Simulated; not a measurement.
Crystal: WO3.

```
W O
1.0
     5.30310    0.00000    0.00000
     0.00000    5.30310    0.00000
     0.00000    0.00000    3.93480
W O
2 6
Direct
  0.00000 0.50000 0.06640
  0.50000 0.00000 0.93360
  0.00000 0.50000 0.50600
  0.50000 0.00000 0.49400
  0.25000 0.25000 0.00000
  0.75000 0.25000 0.00000
  0.75000 0.75000 0.00000
  0.25000 0.75000 0.00000
```

- Program: an electronic-structure code
- Task: relaxation of cell and atoms
- Functional: revPBE
- Dispersion: D4
- Potentials or basis: built-in PAW
- Cutoff: 420 eV (not typed: the program's choice for these potentials)
- k mesh: 5 × 5 × 7
- Occupations: fermi-dirac, width 0.05 eV
- Spin: no spin polarisation

At the start: volume 13.83 Å³/atom.

Problem. Where does the relaxation end?

Solution. It ends after 8 steps and the volume is 14.12 Å³/atom (+2.1 %); space group P4/nmm (No. 129, to 0.05 Å).

The path:
```tsv
step	energy change (eV)	largest force (eV/Å)	volume (Å³)
1	0.0000	1.0107	110.66
2	-0.0383	0.0492	112.94
3	-0.0392	0.0031	112.81
4	-0.0393	0.0104	112.79
5	-0.0393	0.0061	112.80
6	-0.0484	0.0063	112.80
7	-0.0480	0.0015	112.95
8	-0.0488	0.0015	112.95
```

Final structure:
```xyz
8
Lattice="5.3237 0.0000 0.0000 0.0000 5.3237 0.0000 0.0000 0.0000 3.9853" Properties=species:S:1:pos:R:3 pbc="T T T"
W     0.0000    2.6619    0.2785
W     2.6619    0.0000    3.7068
O     0.0000    2.6619    2.0293
O     2.6619    0.0000    1.9560
O     1.3309    1.3309    0.0000
O     3.9928    1.3309    0.0000
O     3.9928    3.9928    0.0000
O     1.3309    3.9928    0.0000
```

Caveat: the plane-wave basis is chosen anew once the cell has moved, so the energies of steps on either side of that aren't comparable; the pressure holds a Pulay correction of +0.6 GPa for the finite cutoff; the PAW data sets come from PBE, with cores solved anew for the run's functional, which leaves a small shift of forces and pressure.

The revPBE+D4 cell relaxation behind this (8 atoms in its input) took 19 s (wall time) on 4 threads of Intel Xeon Platinum 8488C (Sapphire Rapids), with a peak memory of 0.54 GiB. Command: `dft run input.yaml --threads 4 --pin off --max-ram 11264MiB --backend cpu --events-out ev --progress --plain --runs-dir out`. The host was shared, so the time is rough. The program was a development build.
